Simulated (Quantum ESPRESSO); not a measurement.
The system is BaO.

```xyz
2
Lattice="0.0000 2.7500 2.7500 2.7500 0.0000 2.7500 2.7500 2.7500 0.0000" Properties=species:S:1:pos:R:3 pbc="T T T"
Ba    0.0000    0.0000    0.0000
O     2.7500    2.7500    2.7500
```

Below is the output of Quantum ESPRESSO 7.5 for this cell. Logs are shortened: lines on timing, memory, paths and dates and some standing lists are left out, and cuts for length are marked.

```text
This program is part of the open-source Quantum ESPRESSO suite
     for quantum simulation of materials; please cite
[... 9 lines left out ...]
     --------------------
     sticks:   dense  smooth     PW     G-vecs:    dense   smooth      PW
     Sum        1039    1039    313                22219    22219    3647

     Using Slab Decomposition

     bravais-lattice index     =            0
     lattice parameter (alat)  =       7.3493  a.u.
     unit-cell volume          =     280.6885 (a.u.)^3
     number of atoms/cell      =            2
     number of atomic types    =            2
     number of electrons       =        16.00
     number of Kohn-Sham states=           14
     kinetic-energy cutoff     =      70.0000  Ry
     charge density cutoff     =     280.0000  Ry
     scf convergence threshold =      4.0E-10
     mixing beta               =       0.5000
     number of iterations used =            8  plain     mixing
     Exchange-correlation= PBE
                           (   1   4   3   4   0   0   0)

     celldm(1)=   7.349310  celldm(2)=   0.000000  celldm(3)=   0.000000
     celldm(4)=   0.000000  celldm(5)=   0.000000  celldm(6)=   0.000000

     crystal axes: (cart. coord. in units of alat)
               a(1) = (   0.000000   0.707107   0.707107 )
               a(2) = (   0.707107   0.000000   0.707107 )
               a(3) = (   0.707107   0.707107   0.000000 )

     reciprocal axes: (cart. coord. in units 2 pi/alat)
               b(1) = ( -0.707107  0.707107  0.707107 )
               b(2) = (  0.707107 -0.707107  0.707107 )
               b(3) = (  0.707107  0.707107 -0.707107 )

     PseudoPot. # 1 for Ba read from file:
     Ba_ONCV_PBE-1.2.upf
     Pseudo is Norm-conserving, Zval = 10.0
     Generated using ONCVPSP code by D. R. Hamann
     Using radial grid of  602 points,  8 beta functions with:
                l(1) =   0
                l(2) =   0
                l(3) =   1
                l(4) =   1
[... 31 lines left out ...]
        k(    3) = (   0.2357023   0.2357023  -0.2357023), wk =   0.0740741
        k(    4) = (  -0.3535534  -0.3535534   0.3535534), wk =   0.0370370
        k(    5) = (   0.2357023   0.0000000  -0.0000000), wk =   0.0555556
        k(    6) = (   0.3535534   0.1178511  -0.1178511), wk =   0.2222222
[... 8 lines left out ...]
        k(   15) = (  -0.1178511  -0.3535534   0.5892557), wk =   0.2222222
        k(   16) = (  -0.7071068   0.2357023   0.0000000), wk =   0.1111111

     Dense  grid:    22219 G-vectors     FFT dimensions: (  40,  40,  40)

     Initial potential from superposition of free atoms

     starting charge      15.6072, renormalised to      16.0000
     Starting wfcs are random

     Self-consistent Calculation

     iteration #  1     ecut=    70.00 Ry     beta= 0.50
     Davidson diagonalization with overlap
     ethr =  1.00E-02,  avg # of iterations =  9.2

     total energy              =     -83.44104343 Ry
     estimated scf accuracy    <       0.49858576 Ry
[... 83 lines left out ...]
     iteration # 13     ecut=    70.00 Ry     beta= 0.50
     Davidson diagonalization with overlap
     ethr =  1.46E-11,  avg # of iterations =  2.0

     End of self-consistent calculation

          k = 0.0000 0.0000 0.0000 (  2733 PWs)   bands (ev):

   -17.0031  -6.2499  -1.4851  -1.4851  -1.4851   8.2972   8.2972   8.2972
    12.5065  13.5465  13.5465  13.5465  15.8657  15.8658

          k = 0.1179 0.1179-0.1179 (  2770 PWs)   bands (ev):
[... 31 lines left out ...]
   -16.7250  -6.8772  -2.0899  -1.6975  -1.6154   7.0395   7.3304   8.0238
    13.5444  14.8130  15.4453  16.5018  17.8507  18.2253

          k = 0.0000-0.2357 0.2357 (  2790 PWs)   bands (ev):

   -16.8433  -6.6499  -1.8415  -1.5665  -1.4995   7.2655   7.5073   8.2738
    12.9968  14.3265  14.3430  15.4500  17.1451  17.5940

          k = 0.4714 0.0000-0.0000 (  2798 PWs)   bands (ev):
[... 11 lines left out ...]
   -16.6598  -6.7633  -2.6417  -1.8883  -1.8275   7.4757   7.6995   8.5482
    13.0751  14.5152  16.3095  16.4243  17.9687  18.2374

          k =-0.7071 0.0000 0.0000 (  2778 PWs)   bands (ev):

   -16.6456  -6.4527  -3.0581  -2.1075  -2.1075   8.5512   8.5512   8.8070
    10.7847  14.9215  17.3064  17.8604  18.3615  18.6136

          k =-0.2357-0.4714 0.7071 (  2781 PWs)   bands (ev):
[... 6 lines left out ...]
   -16.6598  -6.7640  -2.3896  -2.3834  -1.5815   7.2863   8.2070   8.2226
    13.5003  13.7117  16.3111  17.1051  18.1300  18.1680

          k =-0.7071 0.2357 0.0000 (  2770 PWs)   bands (ev):

   -16.6410  -6.6116  -2.8434  -2.3708  -1.6986   7.6484   8.5160   8.6767
    12.0377  14.8654  15.6209  18.1148  18.2643  18.7477

     the Fermi energy is     9.8088 ev

!    total energy              =     -83.63613881 Ry
     estimated scf accuracy    <          3.1E-11 Ry
     smearing contrib. (-TS)   =      -0.00000000 Ry
     internal energy E=F+TS    =     -83.63613881 Ry

     The total energy is F=E-TS. E is the sum of the following terms:
     one-electron contribution =     -11.04287858 Ry
     hartree contribution      =      14.57411565 Ry
     xc contribution           =     -14.59224271 Ry
     ewald contribution        =     -72.57513316 Ry

     convergence has been achieved in  13 iterations

     Forces acting on atoms (cartesian axes, Ry/au):

     atom    1 type  1   force =     0.00000000    0.00000000    0.00000000
     atom    2 type  2   force =     0.00000000   -0.00000000    0.00000000

     Total force =     0.000000     Total SCF correction =     0.000000

     Computing stress (Cartesian axis) and pressure

          total   stress  (Ry/bohr**3)                   (kbar)     P=       12.96
   0.00008811  -0.00000000  -0.00000000           12.96       -0.00       -0.00
  -0.00000000   0.00008811  -0.00000000           -0.00       12.96       -0.00
  -0.00000000  -0.00000000   0.00008811           -0.00       -0.00       12.96

=------------------------------------------------------------------------------=
   JOB DONE.
=------------------------------------------------------------------------------=
```

Question: What input gives this log?

Answer: Single point with PBE, no spin polarisation. The files as run (others can give the same):

pw.in
```
&CONTROL
  calculation = 'scf'
  prefix = 'pwscf'
  outdir = './tmp'
  pseudo_dir = './pseudo'
  tprnfor = .true.
  tstress = .true.
  disk_io = 'nowf'
/
&SYSTEM
  ibrav = 0
  nat = 2
  ntyp = 2
  ecutwfc = 70
  nbnd = 14
  occupations = 'smearing'
  smearing = 'fd'
  degauss = 0.00367493
/
&ELECTRONS
  conv_thr = 4d-10
  electron_maxstep = 120
  mixing_beta = 0.5
/
ATOMIC_SPECIES
Ba   137.3270 Ba_ONCV_PBE-1.2.upf
O     15.9990 O_ONCV_PBE-1.2.upf
CELL_PARAMETERS angstrom
   0.0000000000    2.7500000000    2.7500000000
   2.7500000000    0.0000000000    2.7500000000
   2.7500000000    2.7500000000    0.0000000000
ATOMIC_POSITIONS crystal
Ba     0.0000000000    0.0000000000    0.0000000000
O      0.5000000000    0.5000000000    0.5000000000
K_POINTS automatic
6 6 6 0 0 0
```

Potentials or basis: SG15 PBE 1.2.
The run is started by
```bash
$ OMP_NUM_THREADS=1 pw.x -in pw.in > pw.out
```

Caveat: the cutoff is too short for stress, so the log's stress isn't used.

Time and hardware: the PBE single point behind this (2 atoms in its input) took 17 s on one thread of Arm Neoverse V1. The host was shared with other jobs.
